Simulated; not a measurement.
How far is PAW off for KScO$_{2}$?

```yaml
crystal:
  lattice:
    - [1.61061, 0.92989, 6.10781]
    - [-1.61061, 0.92989, 6.10781]
    - [0.00000, -1.85978, 6.10781]
  atoms:
    - { symbol: K, position: [0.00000, 0.00000, 0.00000] }
    - { symbol: Sc, position: [0.50000, 0.50000, 0.50000] }
    - { symbol: O, position: [0.77383, 0.77383, 0.77383] }
    - { symbol: O, position: [0.22617, 0.22617, 0.22617] }
```

Atom numbers follow the list: K1, Sc2, O3, O4.

Conventional cell: a = 3.221 Å, b = 3.221 Å, c = 18.323 Å, α = 90.00°, β = 90.00°, γ = 120.00°. K (atom 1) is surrounded by 6 O at 2.70 Å. Sc (atom 2) has 6 O at 2.16 Å as nearest neighbours. O (atom 3) has 3 Sc at 2.16 Å as nearest neighbours.

Structure from Materials Project entry mp-8188 (possibly hypothetical), not relaxed further.

Levels of theory: DFT, LDA, PAW with the program's default frozen-core files, scalar-relativistic; DFT, LDA, all-electron LAPW, scalar-relativistic.

For PAW: a Γ-centred 11×11×11 k mesh, Fermi–Dirac smearing of 0.02 eV, cutoff 420 eV, no spin polarisation; the PAW files were made with PBE, and the program remakes their frozen cores for this functional. LAPW targets a basis error of 0.5 meV/atom. The runs share mesh, smearing and spin set-up. Plane-wave (PAW) pressures include the program's estimate of the Pulay term.

Stress and pressure are positive in compression.

Levels count from the top of the valence band.

PAW results:

```
                       quantity     PAW
                 pressure (GPa)   -7.01
                stress xx (GPa)   -6.98
                stress zz (GPa)   -7.07
          force on O3, z (eV/Å)   0.269
                  band gap (eV)   3.512
highest filled level at H2 (eV)  -0.932
  lowest empty level at H2 (eV)   4.666
highest filled level at S2 (eV)  -0.908
  lowest empty level at S2 (eV)   4.684
 highest filled level at F (eV)  -0.483
   lowest empty level at F (eV)   3.512
```

Q: What does LAPW (all electrons) give for the same quantities?

A: 
```tsv
quantity	LAPW
pressure (GPa)	-6.95
stress xx (GPa)	-6.92
stress zz (GPa)	-7.00
force on O3, z (eV/Å)	0.264
band gap (eV)	3.510
highest filled level at H2 (eV)	-0.929
lowest empty level at H2 (eV)	4.666
highest filled level at S2 (eV)	-0.906
lowest empty level at S2 (eV)	4.684
highest filled level at F (eV)	-0.482
lowest empty level at F (eV)	3.510
```

Time and hardware: of two timed runs behind this (inputs of 4 atoms), the shorter took 33 s of wall time and the longer 1.8 min, on one thread (processor not recorded). The program was a development build.
